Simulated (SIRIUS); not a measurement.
# EuS under changes of volume

One of the cells (26.424 Å³/atom); the others are scaled copies at fixed shape and fractional positions:

```
Eu S
1.0
     0.00000    2.97850    2.97850
     2.97850    0.00000    2.97850
     2.97850    2.97850    0.00000
Eu S
1 1
Direct
  0.00000 0.00000 0.00000
  0.50000 0.50000 0.50000
```

```yaml
Program: SIRIUS 7.12.0
Functional: LDA
Potentials_or_basis: all-electron FP-LAPW
Cutoff: 168 eV
Basis: apw+lo standard
k_mesh: 8 × 8 × 8
Occupations: fermi-dirac, width 0.05 eV
Spin: collinear spin, ferromagnetic start
Starting_moments: "[7.0, 0.0] μB"
```

```csv
volume (Å³/atom),energy over the lowest point (meV/atom),moment (μB per cell)
24.838,0.00,6.97
25.367,18.59,6.98
25.895,39.87,6.99
26.424,63.38,6.99
26.952,88.97,6.99
27.481,?,?
```

Problem. What does the run at 27.481 Å³/atom give?

Solution. Energy over the lowest point 116.36 meV/atom; moment 7.00 μB per cell.

Worked out: A Birch-Murnaghan fit of order 3 (a polynomial in V^(-2/3)) to the other rows has no minimum within the range. It gives 116.34 meV/atom at 27.481 Å³/atom, against the run's 116.36. A straight line through the other rows of the moment, of slope 0.00946 μB per Å³/atom, extrapolates to 7.00 μB, against the run's 7.00.

Energies are extrapolated to zero smearing.

Caveats: a cell with one magnetic atom can't hold antiferromagnetic order, which such compounds often take; without U or exact exchange the f levels are misplaced, which can close gaps and shift moments and volumes.

Time and hardware: 6 timed runs behind this (LDA equation of state; inputs of 2 atoms) took 4.5 to 6.5 min of wall time each (median 5.7 min), on one thread of Arm Neoverse N1. The hosts were shared with other jobs.
